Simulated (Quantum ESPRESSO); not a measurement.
**ZrO2 under changes of volume**

One of the cells (11.730 Å³/atom); the others are scaled copies at fixed shape and fractional positions:

```
Zr O
1.0
     5.14870    0.00000    0.00000
     0.00000    5.20230    0.00000
    -0.84776    0.00000    5.25516
Zr O
4 8
Cartesian
  0.8210 2.3946 3.7259
  3.0560 4.9958 4.1568
  3.4799 2.8077 1.5293
  1.2449 0.2065 1.0983
  -0.3601 0.8766 4.4474
  4.2372 3.4777 3.4353
  4.6611 4.3257 0.8077
  0.0637 1.7246 1.8199
  1.4816 3.8710 5.1459
  2.3954 1.2699 2.7369
  2.8193 1.3313 0.1093
  1.9055 3.9324 2.5183
```

```yaml
Program: Quantum ESPRESSO 7.5
Functional: PBEsol
Potentials_or_basis: PseudoDojo 0.4.1 SR PBEsol standard
Cutoff: 1143 eV
Density_cutoff: 4572 eV
k_mesh: 2 × 2 × 2
Occupations: fermi-dirac, width 0.05 eV
Spin: no spin polarisation
```

```tsv
volume (Å³/atom)	energy over the lowest point (meV/atom)	pressure (GPa)	gap on the mesh (eV)	largest force (eV/Å)
11.026	?	?	?	?
11.261	8.58	8.2	3.74	0.286
11.495	0.54	2.8	3.67	0.189
11.730	0.00	-2.1	3.60	0.165
11.965	6.23	-6.4	3.52	0.222
12.199	18.55	-10.4	3.45	0.309
12.434	36.34	-13.9	3.39	0.401
```

Task: What does the run at 11.026 Å³/atom give?

Result: Energy over the lowest point 24.99 meV/atom; pressure 14.2 GPa; gap on the mesh 3.82 eV; largest force 0.418 eV/Å.

Worked out: A Birch-Murnaghan fit of order 3 (a polynomial in V^(-2/3)) to the other rows has its minimum at 11.63 Å³/atom with B0 = V·E''(V) = 240 GPa and B' = 4.3 at fixed shape and positions, which overstates the stiffness. It gives 25.06 meV/atom at 11.026 Å³/atom, against the run's 24.99, and -dE/dV = 14.3 GPa, against 14.2. A straight line through the other rows of the gap, of slope -3.59 eV per unit of ln V, extrapolates to 3.82 eV, against the run's 3.82.

Energies are extrapolated to zero smearing.

Caveats: all runs use coarse meshes.

A mesh can miss the band edges. Spin-orbit coupling on Zr is left out.

Timing: 7 timed runs behind this (PBEsol single point; inputs of 12 atoms) needed 2.1 to 2.5 min of wall time each (median 2.3 min), on one thread of Arm Neoverse V1. Launch command: `OMP_NUM_THREADS=1 pw.x -in pw.in > pw.out`. The hosts were shared with other jobs, which can slow a run.
